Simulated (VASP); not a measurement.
A run of VASP 6.6.1 is set up as follows.

Contents of run.py:

```python
from ase.calculators.vasp import Vasp
from ase.dft.bandgap import bandgap
from ase.spacegroup import crystal

atoms = crystal(
    ['Br', 'Li'],
    basis=[[0.5, 0.0, 0.0], [0.0, 0.0, 0.0]],
    spacegroup=225,
    setting=1,
    cellpar=[5.5013, 5.5013, 5.5013, 90.0, 90.0, 90.0],
    primitive_cell=True,
)
calc = Vasp(
    directory='calc',
    xc='blyp',
    pp='PBE',
    setups='recommended',
    prec='Accurate',
    encut=520,
    ediff=1e-06,
    ismear=0,
    sigma=0.05,
    lreal=False,
    lasph=True,
    nelm=60,
    algo='Fast',
    isif=2,
    lwave=False,
    lcharg=False,
    kpts=[8, 8, 8],
    gamma=True,
    nbands=12,
)
atoms.calc = calc

print('energy (eV):', atoms.get_potential_energy())
print('free energy (eV):', atoms.get_potential_energy(force_consistent=True))
print('forces (eV/A):')
print(atoms.get_forces())
print('stress (eV/A^3, Voigt):', atoms.get_stress())
print('Fermi level (eV):', calc.get_fermi_level())
gap, top, bottom = bandgap(calc)
print('band gap (eV):', gap, 'from (spin, k, band)', top, 'to', bottom)
```

Potentials or basis: VASP PAW PBE potentials, release 64 (Br, Li_sv).

Launch:

```sh
$ python run.py
```

Q: Estimate the band gap on the k mesh.

A: 5.12 eV, direct.

Caveat: the PAW data sets were made with another functional, which shifts forces and pressure a little.

The BLYP single point behind this (2 atoms in its input) took 23 s of wall time on one MPI rank of AMD EPYC 9R45 (Zen 5). The host was shared, so the time is rough.
